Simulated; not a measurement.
## SiO2: a ladder of calculations

Cell of run 1: an entry of the Crystallography Open Database (COD; perhaps a calculated or model structure), atoms as given.

```cif
data_SiO2
_symmetry_space_group_name_H-M 'Ima2'
_symmetry_Int_Tables_number 46
_cell_length_a 10.2170
_cell_length_b 7.9579
_cell_length_c 4.9565
_cell_angle_alpha 90.000
_cell_angle_beta 90.000
_cell_angle_gamma 90.000
loop_
_atom_site_label
_atom_site_type_symbol
_atom_site_symmetry_multiplicity
_atom_site_Wyckoff_symbol
_atom_site_fract_x
_atom_site_fract_y
_atom_site_fract_z
Si Si 8 c 0.8982 0.3566 0.5000
O5 O 8 c 0.9207 0.1906 0.3152
O9 O 4 b 0.7500 0.4245 0.4584
O11 O 4 a 0.5000 0.0000 0.9057
```

One atom of each set is listed; the run and its k-mesh use a cell of 12 atoms with edges of 6.93, 6.93, 6.93 Å.

Relaxed positions (PBE, cell held):

Si (0.8972, 0.3580, 0.5002)
O5 (0.9194, 0.1911, 0.3153)
O9 (0.7500, 0.4317, 0.4544)
O11 (0.5000, 0.0000, 0.9093)

All runs are DFT with the program (plane waves and PAW, scalar-relativistic unless spin–orbit coupling is named, Γ-centred meshes, Fermi–Dirac smearing where given) in this cell.

Run 1: PBE, gradients read without the response of the cores, atoms as given; 420 eV, 5×5×5 k-points, smearing 0.02 eV.
Run 2: PBE, gradients read without the response of the cores, atoms relaxed; 420 eV, 5×5×5 k-points, smearing 0.02 eV.
Run 3: r2SCAN, gradients read without the response of the cores, at the relaxed atoms; 500 eV, 5×5×5 k-points, smearing 0.02 eV.

Q: What does each run give, and what moves the gradients most?

A: 

```json
{"run": "1", "Si V_zz (η)": "0.66 (0.86)", "O5 V_zz (η)": "9.08 (0.34)", "O9 V_zz (η)": "9.20 (0.27)", "O11 V_zz (η)": "9.83 (0.18)"}
{"run": "2", "Si V_zz (η)": "-0.62 (0.80)", "O5 V_zz (η)": "9.14 (0.32)", "O9 V_zz (η)": "8.89 (0.35)", "O11 V_zz (η)": "9.81 (0.17)"}
{"run": "3", "Si V_zz (η)": "-0.62 (0.78)", "O5 V_zz (η)": "9.08 (0.32)", "O9 V_zz (η)": "8.82 (0.35)", "O11 V_zz (η)": "9.76 (0.18)"}
```

V_zz in 10²¹ V/m². Against run 1, the gradient tensors on these sites move by at most 0.47 in run 2 (O9), 0.51 in run 3 (O9). Taken one at a time, the positions of the atoms (as given or relaxed) move the tensors on these sites by up to 0.47 (largest principal value of the change, on O9), the functional (r2SCAN with its higher cutoff) by 0.08 (O9). On some sites the largest principal value moves to another axis from run to run, and the sign of V_zz can flip with it. On Si η is near 1, so the change of sign is little more than a relabelling of axes.

In runs 1, 3 the atoms aren't at the calculated equilibrium (largest force 0.41, 0.45 eV/Å).

Timing: 3 timed runs behind this (inputs of 12 atoms) needed 9.1 to 18 s of wall time each, on one thread of AMD EPYC 9R45 (Zen 5). Launch command: `dft run input.yaml --threads 1 --pin off --max-ram 3072MiB --backend cpu --events-out ev --progress --plain --runs-dir out`. The hosts were shared, and the program was a development build.
